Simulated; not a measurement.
# CuPd (R-3m): elastic constants with LDA

Aim: the elastic constants of CuPd with LDA.

All numbers are computed with an electronic-structure code; they aren't measurements. Logs are shortened: lines on timing, memory, paths and dates and some standing lists are left out, and cuts for length are marked.

## Step 1: The crystal as given

The structure is trigonal, space group R-3m (No. 166). The conventional cell has a = 2.709 Å, b = 2.709 Å, c = 12.657 Å, α = 90.00°, β = 90.00°, γ = 120.00°. Pd (site symmetry -3m) has 6 Cu at 2.63 Å and 6 Pd at 2.71 Å as nearest neighbours. Cu (site symmetry -3m) is surrounded by 6 Pd at 2.63 Å and 6 Cu at 2.71 Å.

The cell comes from a database or a generator and needn't be the stable form of this composition.

## Step 2: Elastic constants, LDA

input.yaml reads:

```yaml
crystal:
  lattice:
    - [1.3545766024, 0.782065166, 4.2189548006]
    - [-1.3545766024, 0.782065166, 4.2189548006]
    - [0.0, -1.5641303321, 4.2189548006]
  atoms:
    - { symbol: Pd, position: [0.5, 0.5, 0.5] }
    - { symbol: Cu, position: [0.0, 0.0, 0.0] }
kpoints:
  mp_grid: { grid: [8, 8, 8] }
scf:
  occupations: { method: methfessel_paxton, width: 0.2 }
hamiltonian:
  xc: lda
  pseudopotentials: { kind: all_electron, lapw: { basis_error: 0.001 } }
output:
  forces: true
  stress: true
elastic:
  mode: clamped_ion
  stencil: two_point
```

Potentials or basis: all-electron LAPW, scalar-relativistic.

Started as:

```sh
dft run input.yaml --threads 1 --pin off --max-ram 3072MiB --backend cpu --events-out ev --progress --plain --runs-dir out
```

Output:

```text
Warning: RAYON_NUM_THREADS=1 ignored (pool sized by the plan → 1); use --threads N
LAPW: plane waves up to 8.973 Å⁻¹, error target 1.0e-3 eV per atom; small_component_spin mean_spin; Cu in spheres of 1.256 Å, 19 of its electrons in bands, Dirac shells []; Pd in spheres of 1.291 Å, 28 of its electrons in bands, Dirac shells [] (how accurate: hamiltonian.pseudopotentials.lapw.basis_error, Limitations)
Engine: dft, x86_64-unknown-linux-gnu
Pseudopotentials: kind: all_electron
Pseudopotential: Pd, LAPW, valence charge 28, lapw/all_electron/scalar/gaussian/Pd, Koelling and Harmon's equation, gaussian nucleus
Pseudopotential: Cu, LAPW, valence charge 19, lapw/all_electron/scalar/gaussian/Cu, Koelling and Harmon's equation, gaussian nucleus
Functional definition: SPW92
  exchange = slater_x
  correlation = pw_c
Crystal: 2 atoms, lattice volume = 26.817 Å³
Basis set: ecut = 306.7780284820541 eV, 337 PW (Γ), FFT grids on a1−a3, a2−a3, a3, exchange–correlation at level 2
Bands: 29, of which v1, the nominal top of the filled ones, is band 24 counted from 1 (23 counted from 0)
Symmetry: 12 space group operations
Space group: R-3m (ITA 166), of the structure as read, at distance tolerance 3.0e-5 Å
k-points: 65 of 512
Non-local potential: Pd, projectors of the file, none
Non-local potential: Cu, projectors of the file, none
Initial density: superposition of atomic densities (chi_scale 0.1, normalization cell, long waves kept (reshape's long-wave potential 0.00 eV rms))
Initial wavefunctions: plane waves of lowest kinetic energy (no species holds an atomic orbital)
Functional: x = slater, c = lda
iter 1 solved again at ethr=5.26e-3 eV; its pass at ethr=1.00e-1 eV (dr2=2.47e0 eV) is discarded
SCF iter   1: F=—  HF=-182145.856720 eV  |F-HF|=—  |Δ(HF+E_count)|=         —  Δρ=7.93e-2  dr2=2.48e0  ethr=5.26e-3  ⟨swp⟩=2.0  Hψ=12353  notcnv=0
preconditioner: auto → Kerker (q_TF=auto, 2.996 Å⁻¹)  [metal: Δε(μ)=0.015 eV  Ē_g=11.171 eV  σ=0.200 eV  W_gap=0.06  n_scr=16 (ndim 8)  ℏωp=32.9 eV  f_vac=0.000  D(μ)=2.42/eV (n_scr^D=28)]
iter 2 solved again at ethr=3.87e-4 eV; its pass at ethr=5.26e-3 eV (dr2=1.82e-1 eV) is discarded
SCF iter   2: F=—  HF=-182144.641480 eV  |F-HF|=—  |Δ(HF+E_count)|=    1.22e0  S|Δr|=    0.00e0  Δρ=2.14e-2  dr2=1.82e-1  ethr=3.87e-4  ⟨swp⟩=2.0  Hψ=9191  notcnv=0
SCF iter   3: F=—  HF=-182143.623796 eV  |F-HF|=—  |Δ(HF+E_count)|=    1.02e0  S|Δr|=    0.00e0  Δρ=1.73e-2  dr2=1.06e-1  ethr=3.87e-4  ⟨swp⟩=2.1  Hψ=5421  notcnv=0
SCF iter   4: F=—  HF=-182143.630369 eV  |F-HF|=—  |Δ(HF+E_count)|=         —  Δρ=1.28e-2  dr2=1.16e-1  ethr=2.25e-4  ⟨swp⟩=2.0  Hψ=5090  notcnv=0
the basis was enlarged: its passes take 177.0 KiB over the memory plan, 1 of 1 planned eigensolver slots
SCF iter   5: F=—  HF=-182143.584388 eV  |F-HF|=—  |Δ(HF+E_count)|=   4.60e-2  S|Δr|=    0.00e0  Δρ=4.29e-3  dr2=6.99e-3  ethr=2.25e-4  ⟨swp⟩=2.0  Hψ=5021  notcnv=0
SCF iter   6: F=—  HF=-182143.586101 eV  |F-HF|=—  |Δ(HF+E_count)|=   1.71e-3  S|Δr|=    0.00e0  Δρ=3.66e-3  dr2=1.03e-2  ethr=1.49e-5  ⟨swp⟩=2.0  Hψ=5346  notcnv=0
SCF iter   7: F=—  HF=-182143.583074 eV  |F-HF|=—  |Δ(HF+E_count)|=   3.03e-3  S|Δr|=    0.00e0  Δρ=1.35e-3  dr2=1.51e-3  ethr=1.49e-5  ⟨swp⟩=2.0  Hψ=5333  notcnv=0
SCF iter   8: F=—  HF=-182143.582464 eV  |F-HF|=—  |Δ(HF+E_count)|=   6.10e-4  S|Δr|=    0.00e0  Δρ=2.76e-4  dr2=7.11e-5  ethr=3.21e-6  ⟨swp⟩=2.0  Hψ=5346  notcnv=0
SCF iter   9: F=—  HF=-182143.582436 eV  |F-HF|=—  |Δ(HF+E_count)|=   2.72e-5  S|Δr|=    0.00e0  Δρ=7.81e-5  dr2=4.84e-6  ethr=1.51e-7  ⟨swp⟩=2.0  Hψ=5346  notcnv=0
SCF iter  10: F=—  HF=-182143.582435 eV  |F-HF|=—  |Δ(HF+E_count)|=   1.03e-6  S|Δr|=    0.00e0  Δρ=2.06e-5  dr2=2.22e-7  ethr=1.03e-8  ⟨swp⟩=2.0  Hψ=5346  notcnv=0
SCF iter  11: F=—  HF=-182143.582435 eV  |F-HF|=—  |Δ(HF+E_count)|=   4.69e-8  S|Δr|=    0.00e0  Δρ=6.53e-6  dr2=1.50e-8  ethr=4.72e-10  ⟨swp⟩=2.0  Hψ=5346  notcnv=0
SCF iter  12: F=—  HF=-182143.582435 eV  |F-HF|=—  |Δ(HF+E_count)|=   5.59e-9  S|Δr|=    0.00e0  Δρ=1.70e-6  dr2=9.01e-10  ethr=3.19e-11  ⟨swp⟩=2.0  Hψ=5346  notcnv=0
SCF iter  13: F=—  HF=-182143.582435 eV  |F-HF|=—  |Δ(HF+E_count)|=  2.62e-10  S|Δr|=    0.00e0  Δρ=5.00e-7  dr2=1.28e-10  ethr=5.71e-12 (applied; sched 1.92e-12)  ⟨swp⟩=2.0  Hψ=5346  notcnv=0
SCF iter  14: F=—  HF=-182143.582435 eV  |F-HF|=—  |Δ(HF+E_count)|=  5.82e-11  S|Δr|=    0.00e0  Δρ=1.19e-7  dr2=6.74e-12  ethr=5.71e-12 (applied; sched 1.00e-12)  ⟨swp⟩=2.0  Hψ=5346  notcnv=0
SCF iter  15: F=—  HF=-182143.582435 eV  |F-HF|=—  |Δ(HF+E_count)|=  1.75e-10  S|Δr|=    0.00e0  Δρ=4.93e-8  dr2=6.04e-13  ethr=5.71e-12 (applied; sched 1.00e-12)  ⟨swp⟩=2.0  Hψ=5346  notcnv=0
SCF iter  16: F=—  HF=-182143.582435 eV  |F-HF|=—  |Δ(HF+E_count)|=  2.04e-10  S|Δr|=    0.00e0  Δρ=1.85e-8  dr2=7.49e-14  ethr=5.71e-12 (applied; sched 1.00e-12)  ⟨swp⟩=2.0  Hψ=5346  notcnv=0
SCF iter  17: F=-182143.582435 eV  HF=-182143.582435 eV  |F-HF|=5.82e-11  |Δ(HF+E_count)|=  2.04e-10  S|Δr|=    0.00e0  Δρ=1.34e-8  dr2=1.15e-14  ethr=5.71e-12 (applied; sched 1.00e-12)  ⟨swp⟩=2.0  Hψ=5346  notcnv=0
SCF 1 converged in 17 iterations: F = -182143.582435 eV  dr2 = 1.15e-14
Crystal: 2 atoms, lattice volume = 26.763 Å³
Basis set: ecut = 307.18774879650437 eV, 337 PW (Γ), FFT grids on a1−a3, a2−a3, a3, exchange–correlation at level 2
Symmetry: 4 space group operations
k-points: 150 of 512
Initial density: handed on by an earlier stage of this run
Initial wavefunctions: plane waves of lowest kinetic energy (no species holds an atomic orbital; no wavefunctions were taken with the density)
iter 1 solved again at ethr=4.63e-9 eV; its pass at ethr=1.00e-1 eV (dr2=2.18e-6 eV) is discarded
SCF iter   1: F=—  HF=-182143.585578 eV  |F-HF|=—  |Δ(HF+E_count)|=         —  Δρ=6.42e-5  dr2=1.06e-6  ethr=4.63e-9  ⟨swp⟩=6.0  Hψ=41142  notcnv=0
preconditioner: auto → Kerker (q_TF=auto, 2.997 Å⁻¹)  [metal: Δε(μ)=0.034 eV  Ē_g=11.897 eV  σ=0.200 eV  W_gap=0.14  n_scr=16 (ndim 8)  ℏωp=32.9 eV  f_vac=0.000  D(μ)=1.80/eV (n_scr^D=22)]
[... 78 lines left out ...]
preconditioner: auto → Kerker (q_TF=auto, 2.996 Å⁻¹)  [metal: Δε(μ)=0.037 eV  Ē_g=11.877 eV  σ=0.200 eV  W_gap=0.16  n_scr=16 (ndim 8)  ℏωp=32.9 eV  f_vac=0.000  D(μ)=1.80/eV (n_scr^D=22)]
SCF iter   2: F=—  HF=-182143.582421 eV  |F-HF|=—  |Δ(HF+E_count)|=   2.97e-7  S|Δr|=    0.00e0  Δρ=3.73e-5  dr2=3.83e-7  ethr=1.79e-9  ⟨swp⟩=2.0  Hψ=12314  notcnv=0
iter 3 solved again at ethr=7.97e-11 eV; its pass at ethr=8.15e-10 eV (dr2=3.75e-8 eV) is discarded
SCF iter   3: F=—  HF=-182143.582421 eV  |F-HF|=—  |Δ(HF+E_count)|=   1.42e-7  S|Δr|=    0.00e0  Δρ=1.13e-5  dr2=3.74e-8  ethr=7.97e-11  ⟨swp⟩=2.0  Hψ=21127  notcnv=0
SCF iter   4: F=—  HF=-182143.582421 eV  |F-HF|=—  |Δ(HF+E_count)|=   5.91e-9  S|Δr|=    0.00e0  Δρ=4.59e-6  dr2=6.65e-9  ethr=7.97e-11  ⟨swp⟩=2.0  Hψ=12314  notcnv=0
SCF iter   5: F=—  HF=-182143.582421 eV  |F-HF|=—  |Δ(HF+E_count)|=   1.62e-8  S|Δr|=    0.00e0  Δρ=1.39e-6  dr2=5.24e-10  ethr=1.41e-11  ⟨swp⟩=2.0  Hψ=12314  notcnv=0
SCF iter   6: F=—  HF=-182143.582421 eV  |F-HF|=—  |Δ(HF+E_count)|=  5.53e-10  S|Δr|=    0.00e0  Δρ=1.68e-6  dr2=1.65e-9  ethr=5.71e-12 (applied; sched 1.12e-12)  ⟨swp⟩=2.0  Hψ=12314  notcnv=0
SCF iter   7: F=—  HF=-182143.582421 eV  |F-HF|=—  |Δ(HF+E_count)|=   1.05e-9  S|Δr|=    0.00e0  Δρ=3.64e-7  dr2=2.04e-11  ethr=5.71e-12 (applied; sched 1.12e-12)  ⟨swp⟩=2.0  Hψ=12314  notcnv=0
SCF iter   8: F=—  HF=-182143.582421 eV  |F-HF|=—  |Δ(HF+E_count)|=  8.73e-11  S|Δr|=    0.00e0  Δρ=1.23e-7  dr2=2.99e-12  ethr=5.71e-12 (applied; sched 1.00e-12)  ⟨swp⟩=2.0  Hψ=12314  notcnv=0
SCF iter   9: F=-182143.582421 eV  HF=-182143.582421 eV  |F-HF|=8.73e-11  |Δ(HF+E_count)|=  2.62e-10  S|Δr|=    0.00e0  Δρ=1.85e-8  dr2=8.49e-14  ethr=5.71e-12 (applied; sched 1.00e-12)  ⟨swp⟩=2.0  Hψ=12314  notcnv=0
SCF 7 converged in 9 iterations: F = -182143.582421 eV  dr2 = 8.49e-14
SCF converged after 17 iterations
Stability not checked: this state was not tested for a lower state beside it, because cold or Methfessel-Paxton smearing, or corrected tetrahedra, fill the levels in a way that the test cannot read (fill_not_monotonic; see scf.lower_state_search)
Free energy (F): -182143.582435 eV
Harris-Foulkes:  -182143.582435 eV  (|F-HF|=5.82e-11)
Internal energy: -182143.581338 eV  (E = F + TS)
E sigma→0 (E₀):  -182143.582161 eV
Entropy (-TS):   -0.001098 eV (-0.549 meV/atom)
Fermi energy:    18.464759 eV
--- Per-component energies (eV) ---
  E_band       = -3529.037662
  E_kinetic    = 188837.720980
  E_xc         = -5562.615209
  E_electrostatic = -365418.687108  (all electrons and nuclei)
  E_smearing   = -0.001098  (= −TS)
  E_closure    = 0.000000  (closes the sum)
  E_atoms      = -182133.661849  (free atoms, spherical and without spin; not in F)
  Σ components = -182143.582435   (vs F -182143.582435, Δ=0.00e0)
  Basis errors (estimates in eV, not in F): energy 2.5e-4 per atom: plane waves 2.3e-4 (1.2e-4 summed), levels above the bands 0.0e0, relativity 3.5e-9, radial functions 2.8e-5, core shells 4.0e-7; eigenvalues (radial functions only) 2.0e-6; not estimated: angular momenta, meshes, grids; target (lapw.basis_error) 1.0e-3; muffin-tin radii Cu 1.256 Å, Pd 1.291 Å
--- Forces (eV/Å), atoms counted from 1 ---
  atom   1  Pd     0.00000000    -0.00000000     0.00000000
  atom   2  Cu     0.00000000     0.00000000     0.00000000
  max |Σ_I F_I| component: 1.06e-30 eV/Å
--- Stress (GPa, compression-positive) ---
       -9.621948       0.000000      -0.000000
        0.000000      -9.621948      -0.000000
       -0.000000      -0.000000      -9.357149
  P = ⅓ Tr σ = -9.5337 GPa (-95.337 kbar)
--- Band table (eV; the first three rows and the last of 65) ---
  k-point 0: bands = ["-306.0501", "-306.0501", "-306.0078", "-306.0025", "-306.0025", "-92.4818", "-65.4177", "-50.3362", "-50.2746", "-50.2746", "-31.1510", "-31.0481", "-31.0481", "10.5171", "13.4614", "15.5541", "15.5541", "16.0432", "16.0432", "16.2530", "17.0734", "17.0734", "18.1774", "18.1774", "19.2182", "25.0518", "35.7475", "38.0050", "38.0050"]
  k-point 1: bands = ["-306.0501", "-306.0501", "-306.0078", "-306.0025", "-306.0025", "-92.4812", "-65.4110", "-50.3355", "-50.2808", "-50.2762", "-31.1438", "-31.1042", "-31.0617", "11.0066", "13.8034", "15.3524", "15.8230", "15.8390", "16.1642", "16.3423", "16.8956", "17.0529", "17.1415", "18.0593", "20.8127", "25.2646", "34.3954", "36.3957", "37.0037"]
  k-point 2: bands = ["-306.0501", "-306.0501", "-306.0078", "-306.0025", "-306.0025", "-92.4797", "-65.3948", "-50.3336", "-50.2956", "-50.2800", "-31.2384", "-31.1262", "-31.0945", "12.3091", "14.3048", "15.1738", "15.2993", "16.1432", "16.2496", "16.3770", "16.6084", "17.0465", "17.4717", "17.7742", "22.7012", "26.2424", "29.7024", "34.4228", "35.4090"]
  k-point 64: bands = ["-306.0501", "-306.0501", "-306.0078", "-306.0025", "-306.0025", "-92.4818", "-65.4177", "-50.3357", "-50.2746", "-50.2746", "-31.1535", "-31.0482", "-31.0482", "12.5640", "12.6090", "15.5526", "15.8405", "15.8405", "16.1106", "16.3788", "16.3788", "16.9105", "16.9105", "17.5443", "17.5443", "32.0831", "34.5460", "36.2911", "39.9699"]
--- Elastic constants: 3 strain directions × 2 members + reference (group order 12) ---
  dense FFT box of the reference and of every strained cell: 16×16×30 on a1−a3, a2−a3, a3
  strains applied: 11, 33, 23; error gains: componentwise 1.00 (the most a stress slope's error grows in a printed constant), spectral 1.41 (1 for all six strains in a standard setting)
  C = ∂σ_k/∂η_j (tension-positive GPa; Voigt order 11 22 33 23 13 12):
       236.616    103.977    110.013    -27.419      0.000      0.000
       103.977    236.616    110.013     27.419      0.000      0.000
       110.285    110.285    256.841     -0.000      0.000      0.000
       -27.423     27.423     -0.000     47.444      0.000      0.000
         0.000     -0.000      0.000      0.000     47.444    -27.423
         0.000     -0.000      0.000      0.000    -27.419     66.320
  reference stress σ⁰ (GPa):      9.622      9.622      9.357      0.000      0.000      0.000
  no Pulay correction (none for the plane-wave cutoff is built on LAPW): the batch's stresses and constants are at fixed plane waves
  C* (energy form; C + prestress term) asymmetry max|C*_kj − C*_jk| = 7.573e-3 GPa — a small one proves nothing (zero by symmetry where the batch's group is 432, −43m or m−3m); a large one is finite-difference/SCF noise where every solve meets its electron count
  moduli (Voigt/Reuss/Hill, GPa): K = 153.18/152.81/152.99   G = 59.29/45.64/52.47   E = 141.25   ν = 0.346
  mechanically stable: yes (min eigenvalue of sym C = 27.88 GPa)
  where every solve meets its electron count the energy-path curvature estimates C_jj along a normal strain and C_jj − ¼(σ⁰_aa + σ⁰_bb) along a shear (ab), closely only under elastic.basis: deformed
  strain η (Voigt 11):  stress-route row diagonal C_11 = 236.62 GPa, energy-path curvature d²(F+E_count)/dδ²/Ω₀ = 236.60 GPa
         δ    σ_11 (GPa)             F (eV)   n_scf  n_hpsi   n_pw
    -2.000e-3       9.1443     -182143.5855765      12  186872    338
     2.000e-3      10.0908     -182143.5791356      12  186241    338
  strain η (Voigt 33):  stress-route row diagonal C_33 = 256.84 GPa, energy-path curvature d²(F+E_count)/dδ²/Ω₀ = 256.82 GPa
         δ    σ_33 (GPa)             F (eV)   n_scf  n_hpsi   n_pw
    -2.000e-3       8.8389     -182143.5854811      11   74351    338
     2.000e-3       9.8663     -182143.5792175      12   79703    338
  strain η (Voigt 23):  stress-route row diagonal C_44 = 47.44 GPa, energy-path curvature d²(F+E_count)/dδ²/Ω₀ = 42.69 GPa
         δ    σ_23 (GPa)             F (eV)   n_scf  n_hpsi   n_pw
    -2.000e-3      -0.0950     -182143.5824209       9  149790    338
     2.000e-3       0.0947     -182143.5824210       9  149898    338
```

Run time: 8.2 min. Hardware: 1 thread of Intel Xeon Platinum 8488C (Sapphire Rapids), shared host; peak memory 0.68 GiB.

What came out:

```yaml
Free_energy: -182143.5824 eV
Pressure: -9.5 GPa
Band_gap_on_the_k_mesh: none (metal or under the smearing width)
Voigt_bulk_modulus: 153 GPa
```

Stress tensor (GPa, compression positive):
```
-9.62  0.00  0.00
 0.00 -9.62  0.00
 0.00  0.00 -9.36
```

Levels at points of the mesh, in eV from the Fermi level:
| k point | band 20 | band 21 | band 22 | band 23 | band 24 | band 25 | band 26 | band 27 | band 28 | band 29 |
| --- | --- | --- | --- | --- | --- | --- | --- | --- | --- | --- |
| (0.00, 0.00, 0.00) | -2.21 | -1.39 | -1.39 | -0.29 | -0.29 | 0.75 | 6.59 | 17.28 | 19.54 | 19.54 |
| (0.00, 0.00, -0.50) | -1.77 | -1.55 | -1.06 | 0.24 | 1.65 | 3.32 | 7.40 | 9.59 | 13.01 | 15.48 |
| (0.00, -0.50, -0.50) | -0.76 | -0.33 | -0.09 | 0.10 | 0.27 | 2.76 | 5.50 | 9.49 | 12.30 | 13.56 |
| (-0.50, -0.50, -0.50) | -2.09 | -2.09 | -1.55 | -1.55 | -0.92 | -0.92 | 13.62 | 16.08 | 17.83 | 21.51 |

Elastic tensor in Voigt notation (GPa, ions clamped, in the Cartesian axes of the cell as first typed):
```
237 104 110 -27   0   0
104 237 110  27   0   0
110 110 257   0   0   0
-27  27   0  47   0   0
  0   0   0   0  47 -27
  0   0   0   0 -27  66
```

Caveat: the k mesh is thin for a metal, which can move the energy by tens of meV per atom; a metal's response needs a denser mesh; the cell is more than 3 GPa from zero pressure, which shifts response properties; elastic constants of metals need much finer meshes, so these are rough.
